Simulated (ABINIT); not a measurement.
The system is AlP.

```
CELL_PARAMETERS angstrom
0.00000 2.72550 2.72550
2.72550 0.00000 2.72550
2.72550 2.72550 0.00000
ATOMIC_POSITIONS crystal
P 0.75000 0.75000 0.75000
Al 0.00000 0.00000 0.00000
```

Base run:

- Program: ABINIT 10.8.3 (patched build)
- Functional: LDA-PZ
- Potentials or basis: PseudoDojo NC SR LDA v0.4.1 standard
- Cutoff: 490 eV
- k mesh: 6 × 6 × 6
- Occupations: fermi-dirac, width 0.05 eV
- Spin: no spin polarisation

Its results: band gap on the k mesh 1.44 eV, indirect (least direct gap 3.13 eV); pressure -1.1 GPa.

**Question.** The run is repeated on the same cell with these changes: functional from LDA-PZ to PBEsol; potentials or basis from PseudoDojo NC SR LDA v0.4.1 standard to PseudoDojo NC SR PBEsol v0.4.1 standard. What comes out?

**Answer.** Band gap on the k mesh 1.42 eV, indirect (least direct gap 3.21 eV); pressure 0.9 GPa.

Caveats: the cutoff is short for stress, so the pressure is rough (some runs).

A k mesh can miss the band edges.

Wall-clock times with 2 atoms in the input: LDA-PZ single point, 4.8 s on one thread of Arm Neoverse V1; PBEsol single point, 6.6 s on one thread of Intel Xeon Platinum 8175M (Skylake/Cascade Lake). The times give a sense of scale, and aren't a controlled comparison. The hosts were shared with other jobs, which can slow a run.
